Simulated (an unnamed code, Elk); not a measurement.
**Core levels against volume in BaTiO3**

```
CELL_PARAMETERS angstrom
4.00730 0.00000 0.00000
0.00000 4.00730 0.00000
0.00000 0.00000 4.00730
ATOMIC_POSITIONS crystal
Ba 0.50000 0.50000 0.50000
Ti 0.00000 0.00000 0.00000
O 0.50000 0.00000 0.00000
O 0.00000 0.50000 0.00000
O 0.00000 0.00000 0.50000
```

Atom numbers follow the list: Ba1, Ti2, O3, O4, O5.

The cell is COD entry 1507757, as deposited and not checked against the literature; nothing was relaxed.

Level of theory: DFT, PBE, all-electron APW+lo, Dirac cores, scalar-relativistic bands (Elk 11.2.3 with local patches).

Settings: a Γ-centred 6×6×6 k mesh, Fermi–Dirac smearing of 0.0272 eV, R·Kmax = 8 on the mean sphere radius, lmax = 10, no spin polarisation; local orbitals for empty d or f shells were added to the species files; the unnamed code's LAPW agrees with Elk's plain run of this crystal within 0.15 eV in the gap (where the two part, Elk's levels and gaps are left out).

The cell is scaled evenly. Fractional coordinates are held (clamped ions).

Sphere radii are held at Ba 2.31, Ti 1.98, O 1.48 bohr; cores are solved by the Dirac equation on point nuclei.

Only quantities that a quadratic follows smoothly over the whole series are listed; rougher ones are left out.

| ln(V/Vcell) | Ba 4p3/2 below the valence top (eV) | Ti 2p3/2 below the valence top (eV) | O 1s below the valence top (eV) |
| --- | --- | --- | --- |
| -0.0619 | 166.405 | 436.352 | 503.841 |
| -0.0408 | 166.512 | 436.495 | 503.879 |
| -0.0202 | 166.617 | 436.631 | 503.915 |
| 0.0000 | 166.720 | 436.760 | 503.948 |
| 0.0100 | 166.770 | 436.821 | 503.965 |
| 0.0198 | 166.816 | 436.878 | 503.976 |
| 0.0392 | 166.913 | 436.993 | 504.007 |
| 0.0583 | 167.008 | 437.103 | 504.036 |

**Question.** Fit the series: how does the valence top move against each core level?

**Answer.** Least-squares fits y = p0 + p1 x + p2 x² to the rows give Ba 4p3/2 below the valence top (eV): p1 = 5.01, p2 = -1; Ti 2p3/2 below the valence top (eV): p1 = 6.22, p2 = -5.6; O 1s below the valence top (eV): p1 = 1.61, p2 = -1.8. Were the core levels fixed on an absolute scale, p1 would be the deformation potential of the valence top; they shift too, and differently on each atom.

**Question.** One run, at ln(V/Vcell) = -0.0101, is withheld. Predict its row.

**Answer.** The fits give 166.668, 436.695, 503.931; the run gave 166.669, 436.696, 503.932.

Wall times with 5 atoms in the input: unnamed code, 77 s, on 2 threads of Arm Neoverse V1 or Arm Neoverse V2. The hosts were shared, so the times are rough. The unnamed code was a development build.
